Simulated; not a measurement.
TiAl₃: a faulty run and its cure

Intended: TiAl₃, r2SCAN, plane waves and PAW. The input:

```yaml
crystal:
  lattice:
    - [2.839677, 0.0, 0.0]
    - [0.0, 4.681264, 0.0]
    - [0.0, 0.0, 4.900742]
  atoms:
    - { symbol: Ti, position: [0.0, 0.5, 0.165916] }
    - { symbol: Al, position: [0.5, 0.5, 0.667271] }
    - { symbol: Al, position: [0.5, 0.0, 0.330912] }
    - { symbol: Al, position: [0.0, 0.0, 0.8359] }
basis:
  ecutwfc: 500
kpoints:
  mp_grid: { grid: [14, 10, 10] }
hamiltonian:
  xc: r2scan
scf:
  occupations: { method: gaussian, width: 0.1 }
  max_iter: 2
  convergence: { accept_max_iter: true }
  initial_density: { chi_scale: 0, normalization: atom }
output:
  forces: true
  stress: true
  eigenvalues: true
```

Command:

```bash
dft run input.yaml --threads 1 --pin off --max-ram 2560MiB --backend cpu --events-out ev --progress --plain --runs-dir out
```

From the log (HF is the Harris–Foulkes energy, dr2 the density residual in eV):

```text
Warning: output.stress: scf.convergence.accept_max_iter lets an SCF close with its threshold on dr2 unmet. What such a close leaves in the stress no threshold then bounds, and a free energy that looks settled does not show it. To mend it, remove scf.convergence.accept_max_iter
Pseudopotential: Ti, paw, valence charge 12, recommended cutoff 500 eV (meta_gga)
Pseudopotential: Al, paw, valence charge 3, recommended cutoff 500 eV (meta_gga)
Crystal: 4 atoms, lattice volume = 65.147 Å³
Basis set: ecut = 500 eV, 1651 PW (Γ), exchange–correlation on 96×144×144 points (64 copies of the dense FFT grid, shifted against one another)
Bands: 15, of which v1, the nominal top of the filled ones, is band 11 counted from 1 (10 counted from 0)
Symmetry: 4 space group operations
Space group: Pmm2 (ITA 25), of the structure as read, at distance tolerance 4.0e-5 Å
k-points: 288 of 1400 (time reversal used)
PAW frozen core: Ti, regenerated for the run's functional (the file was generated under x = pbe(κ = 0.804, μ = 0.2195), c = pbe(β = 0.0667))
PAW frozen core: Al, regenerated for the run's functional (the file was generated under x = pbe(κ = 0.804, μ = 0.2195), c = pbe(β = 0.0667))
Initial density: superposition of atomic densities
SCF iter   1: HF=-4126.836348 eV  Δρ=3.40e-2  dr2=1.40e0  dr2_τ=2.84e-2
SCF iter   2: F=-4126.457993 eV  HF=-4126.741938 eV  Δρ=2.16e-2  dr2=5.74e-1  dr2_τ=3.14e-3
stopped at the declared iteration budget: scf.max_iter = 2 spent with dr2 = 5.7e-1 eV against the standard gate 1.0e-7 eV (scf.convergence.accept_max_iter; the run is reported unconverged — every observable carries the unconverged density's error)
SCF 1 stopped at its iteration budget after 2 iterations (unconverged): F = -4126.457993 eV  dr2 = 5.74e-1
SCF stopped at the declared iteration budget after 2 iterations (unconverged)
the last check of whether an eigenvalue changes by more than its tolerance under the output density was not made (not_closed_by_the_thresholds)
Free energy (F): -4126.457993 eV
E sigma→0 (E₀):  -4126.451879 eV
Entropy (-TS):   -0.012229 eV (-3.057 meV/atom)
Fermi energy:    9.375118 eV
--- Forces (eV/Å), atoms counted from 1 ---
  atom   1  Ti     0.00000000     0.00000000    -0.00918461
  atom   2  Al     0.00000000     0.00000000     0.01260821
  atom   3  Al     0.00000000     0.00000000    -0.25170570
  atom   4  Al     0.00000000     0.00000000     0.24899467
--- Stress (GPa, compression-positive) ---
       -3.966730       0.000000       0.000000
        0.000000      -1.511076       0.000000
        0.000000       0.000000      -1.567042
  P = ⅓ Tr σ = -2.3483 GPa (-23.483 kbar)
```

Task: What is the cause?
A. A key that the program doesn't know
B. Starting moments without spin polarisation
C. An unconverged density accepted at the iteration limit
D. A Hubbard U on a species that isn't in the cell
E. A cutoff far under the potentials' need

Result: C. The numbers come from a density that isn't self-consistent. The cure is a higher limit and no acceptance.

Fix (which also takes the starting density of the reference run):

```diff
 scf:
-  max_iter: 2
-  convergence: { accept_max_iter: true }
-  initial_density: { chi_scale: 0, normalization: atom }
```

Result of the mended run: a largest force of 0.040 eV/Å, a pressure of -2.17 GPa.

The mended run took 2 min on 1 thread of Intel(R) Xeon(R) Processor @ 2.50GHz (Skylake/Cascade Lake), with other jobs on the host, peak memory 0.76 GiB.

This form isn't the usual stable structure of the compound.